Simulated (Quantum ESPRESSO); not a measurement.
# HoN (Fm-3m) in Quantum ESPRESSO: runs at scaled volumes, part 2 of 2

Quantum ESPRESSO 7.5. Earlier steps stand in the parts before.

## Step 3: Single point, PBE, collinear spin, ferromagnetic start, 13.86 Å³/atom

Contents of pw.in:

```
&CONTROL
  calculation = 'scf'
  prefix = 'pwscf'
  outdir = './tmp'
  pseudo_dir = './pseudo'
  tprnfor = .true.
  tstress = .true.
  disk_io = 'nowf'
/
&SYSTEM
  ibrav = 0
  nat = 2
  ntyp = 2
  ecutwfc = 60
  ecutrho = 480
  nbnd = 23
  occupations = 'smearing'
  smearing = 'fd'
  degauss = 0.00367493
  nspin = 2
  starting_magnetization(1) = 0.1905
  starting_magnetization(2) = 0
/
&ELECTRONS
  conv_thr = 4d-10
  electron_maxstep = 120
  mixing_beta = 0.3
/
ATOMIC_SPECIES
Ho   164.9303 Ho.paw.z_21.atompaw.wentzcovitch.v1.2.upf
N     14.0070 N.pbe-n-radius_5.UPF
CELL_PARAMETERS angstrom
   0.0000000000    2.4020905604    2.4020905604
   2.4020905604    0.0000000000    2.4020905604
   2.4020905604    2.4020905604    0.0000000000
ATOMIC_POSITIONS crystal
Ho     0.0000000000    0.0000000000    0.0000000000
N      0.5000000000    0.5000000000    0.5000000000
K_POINTS automatic
9 9 9 0 0 0
```

Potentials or basis: SSSP 1.3 efficiency PBE.

Run with:

```bash
$ OMP_NUM_THREADS=1 pw.x -in pw.in > pw.out
```

pw.out:

```text
This program is part of the open-source Quantum ESPRESSO suite
     for quantum simulation of materials; please cite
         "P. Giannozzi et al., J. Phys.:Condens. Matter 21 395502 (2009);
         "P. Giannozzi et al., J. Phys.:Condens. Matter 29 465901 (2017);
         "P. Giannozzi et al., J. Chem. Phys. 152 154105 (2020);
     in publications or presentations arising from this work. More details at

     file Ho.paw.z_21.atompaw.wentzcovitch.v1.2.upf: wavefunction(s)  6S 0P 5D 0D 4F 0F renormalized
     Message from routine setup:
     using ibrav=0 with symmetry is DISCOURAGED, use correct ibrav instead

     G-vector sticks info
     --------------------
     sticks:   dense  smooth     PW     G-vecs:    dense   smooth      PW
     Sum        1369     673    211                33223    11791    2085

     Using Slab Decomposition

     bravais-lattice index     =            0
     lattice parameter (alat)  =       6.4195  a.u.
     unit-cell volume          =     187.0659 (a.u.)^3
     number of atoms/cell      =            2
     number of atomic types    =            2
     number of electrons       =        26.00
     number of Kohn-Sham states=           23
     kinetic-energy cutoff     =      60.0000  Ry
     charge density cutoff     =     480.0000  Ry
     scf convergence threshold =      4.0E-10
     mixing beta               =       0.3000
     number of iterations used =            8  plain     mixing
     Exchange-correlation= PBE
                           (   1   4   3   4   0   0   0)

     celldm(1)=   6.419530  celldm(2)=   0.000000  celldm(3)=   0.000000
     celldm(4)=   0.000000  celldm(5)=   0.000000  celldm(6)=   0.000000

     crystal axes: (cart. coord. in units of alat)
               a(1) = (   0.000000   0.707107   0.707107 )
               a(2) = (   0.707107   0.000000   0.707107 )
               a(3) = (   0.707107   0.707107   0.000000 )

     reciprocal axes: (cart. coord. in units 2 pi/alat)
               b(1) = ( -0.707107  0.707107  0.707107 )
               b(2) = (  0.707107 -0.707107  0.707107 )
               b(3) = (  0.707107  0.707107 -0.707107 )

     PseudoPot. # 1 for Ho read from file:
     Ho.paw.z_21.atompaw.wentzcovitch.v1.2.upf
     Pseudo is Projector augmented-wave + core cor, Zval = 21.0
     Generated using ATOMPAW code
     Shape of augmentation charge: BESSEL
     Using radial grid of 1114 points,  8 beta functions with:
                l(1) =   0
                l(2) =   0
                l(3) =   1
                l(4) =   1
                l(5) =   2
                l(6) =   2
                l(7) =   3
                l(8) =   3
     Q(r) pseudized with 0 coefficients

     PseudoPot. # 2 for N  read from file:
     N.pbe-n-radius_5.UPF
     Pseudo is Ultrasoft + core correction, Zval =  5.0
     Generated using "atomic" code by A. Dal Corso  v.5.1
     Using radial grid of 1085 points,  4 beta functions with:
                l(1) =   0
                l(2) =   0
                l(3) =   1
                l(4) =   1
     Q(r) pseudized with 0 coefficients

     atomic species   valence    mass     pseudopotential
     Ho               21.00   164.93030     Ho( 1.00)
     N                 5.00    14.00700     N ( 1.00)

     Starting magnetic structure
     atomic species   magnetization
     Ho              0.191
     N               0.000

     48 Sym. Ops., with inversion, found

   Cartesian axes

     site n.     atom                  positions (alat units)
         1        Ho     tau(   1) = (   0.0000000   0.0000000   0.0000000  )
         2        N      tau(   2) = (   0.7071068   0.7071068   0.7071068  )

     number of k points=    35  Fermi-Dirac smearing, width (Ry)=  0.0037
                       cart. coord. in units 2pi/alat
        k(    1) = (   0.0000000   0.0000000   0.0000000), wk =   0.0013717
        k(    2) = (   0.0785674   0.0785674  -0.0785674), wk =   0.0109739
        k(    3) = (   0.1571348   0.1571348  -0.1571348), wk =   0.0109739
        k(    4) = (   0.2357023   0.2357023  -0.2357023), wk =   0.0109739
        k(    5) = (   0.3142697   0.3142697  -0.3142697), wk =   0.0109739
        k(    6) = (   0.1571348   0.0000000  -0.0000000), wk =   0.0082305
[... 27 lines left out ...]
        k(   34) = (  -0.0000000  -0.4714045   0.6285394), wk =   0.0329218
        k(   35) = (  -0.0785674  -0.3928371   0.7071068), wk =   0.0329218

     Dense  grid:    33223 G-vectors     FFT dimensions: (  45,  45,  45)

     Smooth grid:    11791 G-vectors     FFT dimensions: (  32,  32,  32)

     Generating pointlists ...
     new r_m :   0.2917 (alat units)  1.8725 (a.u.) for type    1
     new r_m :   0.2917 (alat units)  1.8725 (a.u.) for type    2

     Initial potential from superposition of free atoms

     starting charge      25.9957, renormalised to      26.0000
     Starting wfcs are   36 randomized atomic wfcs

     Self-consistent Calculation

     iteration #  1     ecut=    60.00 Ry     beta= 0.30
     Davidson diagonalization with overlap
     ethr =  1.00E-02,  avg # of iterations =  6.7

     total energy              =    -849.78224102 Ry
     estimated scf accuracy    <       0.74307284 Ry

     total magnetization       =     4.02 Bohr mag/cell
     absolute magnetization    =     4.08 Bohr mag/cell
[... 198 lines left out ...]
     total magnetization       =     4.01 Bohr mag/cell
     absolute magnetization    =     4.03 Bohr mag/cell

     iteration # 22     ecut=    60.00 Ry     beta= 0.30
     Davidson diagonalization with overlap
     ethr =  2.27E-12,  avg # of iterations =  1.9

     Magnetic moment per site  (integrated on atomic sphere of radius R)
     atom   1 (R=0.292)  charge= 17.4972  magn=  3.8573
     atom   2 (R=0.292)  charge=  5.2016  magn=  0.1301

     End of self-consistent calculation

 ------ SPIN UP ------------

          k = 0.0000 0.0000 0.0000 (  1459 PWs)   bands (ev):

   -31.3545  -5.6912  -5.6912  -5.6912   2.6163  12.8358  12.8358  12.8358
    13.5121  13.5121  13.5121  13.6212  16.4375  16.4375  16.4375  19.5112
    19.5112  19.5112  20.2388  21.7059  21.7059  28.1436  42.3944

          k = 0.0786 0.0786-0.0786 (  1450 PWs)   bands (ev):

   -31.3444  -5.8568  -5.7023  -5.7023   2.8625  12.7814  12.8486  12.8486
    13.4929  13.4929  13.5127  13.6303  15.6594  15.9532  15.9532  19.6519
    19.8660  19.8660  20.9996  22.4012  22.4012  28.9768  38.9478
[... 169 lines left out ...]
          k =-0.0786-0.3928 0.5500 (  1471 PWs)   bands (ev):

   -31.2459  -6.5583  -6.2500  -5.9487   3.9376  12.7057  13.1742  13.1758
    13.2749  13.3397  13.3838  13.6439  13.7820  14.3500  14.4023  20.4100
    21.3517  24.2187  24.7038  26.4406  28.8503  29.5415  31.6737

          k = 0.0000-0.3143 0.4714 (  1478 PWs)   bands (ev):

   -31.2556  -6.5668  -6.1883  -5.8773   4.0284  12.5184  13.1040  13.2188
    13.2539  13.3336  13.3944  13.5200  13.7548  14.1914  14.6017  20.2784
    21.9489  23.4585  23.9444  26.8702  28.3578  29.5162  31.9174

          k =-0.0786-0.5500 0.7071 (  1466 PWs)   bands (ev):

   -31.2420  -6.5647  -6.1137  -6.0675   3.4223  12.9901  13.0647  13.2218
    13.3379  13.3652  13.3857  13.7951  14.2643  15.0747  15.0882  17.7787
    23.5172  24.0476  25.0620  25.0682  27.7309  28.6665  32.9775
[... 7 lines left out ...]
          k =-0.0786-0.3928 0.7071 (  1472 PWs)   bands (ev):

   -31.2408  -6.4455  -6.2862  -6.0812   3.7484  12.8414  13.1443  13.1917
    13.2872  13.3694  13.3704  13.7974  14.0303  14.4626  14.5652  19.9424
    21.2122  24.3297  25.0062  25.9516  28.7224  30.1941  31.3888

 ------ SPIN DOWN ----------

          k = 0.0000 0.0000 0.0000 (  1459 PWs)   bands (ev):

   -29.7138  -4.5107  -4.5107  -4.5107   2.8440  15.0079  15.0079  15.0079
    16.1308  16.5833  16.5833  16.5833  17.7632  17.7632  17.7632  19.7917
    19.7917  19.7917  20.4138  22.2075  22.2075  28.2401  42.6421

          k = 0.0786 0.0786-0.0786 (  1450 PWs)   bands (ev):

   -29.7022  -4.7062  -4.5230  -4.5230   3.1146  14.6092  14.8731  14.8731
    16.1334  16.5472  16.5472  16.5842  17.2762  17.4083  17.4083  19.9741
    20.1754  20.1754  21.1976  22.9186  22.9186  29.0859  39.3111
[... 169 lines left out ...]
          k =-0.0786-0.3928 0.5500 (  1471 PWs)   bands (ev):

   -29.5888  -5.5013  -5.1422  -4.8014   4.2282  13.1603  14.3222  14.5312
    16.3405  16.3728  16.4035  16.4678  16.4902  16.5261  16.6720  20.7470
    21.6879  24.6679  25.2485  27.0645  29.2279  29.9542  32.0963

          k = 0.0000-0.3143 0.4714 (  1478 PWs)   bands (ev):

   -29.6000  -5.5153  -5.0716  -4.7197   4.3336  12.8967  14.0851  14.6166
    16.2974  16.3728  16.4163  16.4862  16.5316  16.5540  16.6594  20.6334
    22.2701  23.8778  24.4524  27.4750  28.8266  29.8703  32.3210

          k =-0.0786-0.5500 0.7071 (  1466 PWs)   bands (ev):

   -29.5844  -5.4977  -4.9858  -4.9383   3.6629  14.3759  14.7201  14.8567
    16.3277  16.3929  16.4378  16.4567  16.4854  16.5061  16.9682  18.2915
    23.8963  24.5788  25.5668  25.6451  28.1758  29.0062  33.3014
[... 7 lines left out ...]
          k =-0.0786-0.3928 0.7071 (  1472 PWs)   bands (ev):

   -29.5830  -5.3668  -5.1815  -4.9580   4.0227  13.5638  14.5706  14.6667
    16.3614  16.3808  16.4250  16.4468  16.4691  16.5280  16.7033  20.3022
    21.5504  24.8868  25.5003  26.5660  29.1155  30.5679  31.7499

     the Fermi energy is    16.4562 ev

!    total energy              =    -849.97722999 Ry
     estimated scf accuracy    <          2.0E-11 Ry
     smearing contrib. (-TS)   =      -0.00978748 Ry
     internal energy E=F+TS    =    -849.96744251 Ry

     The total energy is F=E-TS. E is the sum of the following terms:
     one-electron contribution =    -163.11366692 Ry
     hartree contribution      =      95.09589512 Ry
     xc contribution           =     -36.09160790 Ry
     ewald contribution        =    -260.54602374 Ry
     one-center paw contrib.   =    -485.31203907 Ry

     total magnetization       =     4.01 Bohr mag/cell
     absolute magnetization    =     4.03 Bohr mag/cell

     convergence has been achieved in  22 iterations

     Forces acting on atoms (cartesian axes, Ry/au):

     atom    1 type  1   force =     0.00000000   -0.00000000    0.00000000
     atom    2 type  2   force =     0.00000000   -0.00000000   -0.00000000

     Total force =     0.000000     Total SCF correction =     0.000000

     Computing stress (Cartesian axis) and pressure

          total   stress  (Ry/bohr**3)                   (kbar)     P=       41.28
   0.00028061  -0.00000000  -0.00000000           41.28       -0.00       -0.00
  -0.00000000   0.00028061  -0.00000000           -0.00       41.28       -0.00
   0.00000000  -0.00000000   0.00028061            0.00       -0.00       41.28

=------------------------------------------------------------------------------=
   JOB DONE.
=------------------------------------------------------------------------------=
```

Wall time 2 min (1 thread of AMD EPYC 7R43 (Zen 3), shared host); peak memory 0.4 GiB.

Results:

| Item | Value |
| --- | --- |
| Free energy | -11564.5294 eV |
| Pressure | 4.1 GPa |
| Band gap on the k mesh | none (metal or under the smearing width) |
| Net moment | 4.01 μB per cell |
| Absolute moment | 4.03 μB per cell |
| Site moments | Ho +3.86; N +0.13 μB |
| Valence electrons inside the program's atomic spheres | Ho 17.50; N 5.20 |

Caveat: the magnetic or orbital state may not be the lowest; spin-orbit coupling is left out, which moves the levels of the heavy elements; without U or exact exchange the f levels are misplaced, which can close gaps and shift moments and volumes.

## Step 4: Single point, PBE, collinear spin, ferromagnetic start, 14.15 Å³/atom

Edit pw.in of step 3 so:

```diff
@@ -32,5 +32,5 @@
 CELL_PARAMETERS angstrom
-   0.0000000000    2.4020905604    2.4020905604
-   2.4020905604    0.0000000000    2.4020905604
-   2.4020905604    2.4020905604    0.0000000000
+   0.0000000000    2.4186572257    2.4186572257
+   2.4186572257    0.0000000000    2.4186572257
+   2.4186572257    2.4186572257    0.0000000000
 ATOMIC_POSITIONS crystal
```

Run with:

```bash
$ OMP_NUM_THREADS=1 pw.x -in pw.in > pw.out
```

Run time: 2.6 min. Hardware: 1 thread of AMD EPYC 7R43 (Zen 3), shared host; peak memory 0.42 GiB.

Results (log left out):

- Free energy: -11564.5390 eV
- Pressure: 0.9 GPa
- Band gap on the k mesh: none (metal or under the smearing width)
- Net moment: 4.01 μB per cell
- Absolute moment: 4.03 μB per cell
- Site moments: Ho +3.85; N +0.13 μB
- Valence electrons inside the program's atomic spheres: Ho 17.54; N 5.21

Caveat: the magnetic or orbital state may not be the lowest; spin-orbit coupling is left out, which moves the levels of the heavy elements; without U or exact exchange the f levels are misplaced, which can close gaps and shift moments and volumes.

## Step 5: Single point, PBE, collinear spin, ferromagnetic start, 14.44 Å³/atom

Edit pw.in of step 4 so:

```diff
@@ -32,5 +32,5 @@
 CELL_PARAMETERS angstrom
-   0.0000000000    2.4186572257    2.4186572257
-   2.4186572257    0.0000000000    2.4186572257
-   2.4186572257    2.4186572257    0.0000000000
+   0.0000000000    2.4350000000    2.4350000000
+   2.4350000000    0.0000000000    2.4350000000
+   2.4350000000    2.4350000000    0.0000000000
 ATOMIC_POSITIONS crystal
```

Run with:

```bash
$ OMP_NUM_THREADS=1 pw.x -in pw.in > pw.out
```

Run time: 2.1 min. Hardware: 1 thread of AMD EPYC 7R43 (Zen 3), shared host; peak memory 0.44 GiB.

It converged, with:

| Item | Value |
| --- | --- |
| Free energy | -11564.5376 eV |
| Pressure | -2.1 GPa |
| Band gap on the k mesh | none (metal or under the smearing width) |
| Net moment | 4.01 μB per cell |
| Absolute moment | 4.02 μB per cell |
| Site moments | Ho +3.84; N +0.13 μB |
| Valence electrons inside the program's atomic spheres | Ho 17.58; N 5.23 |

Caveat: the magnetic or orbital state may not be the lowest; spin-orbit coupling is left out, which moves the levels of the heavy elements; without U or exact exchange the f levels are misplaced, which can close gaps and shift moments and volumes.
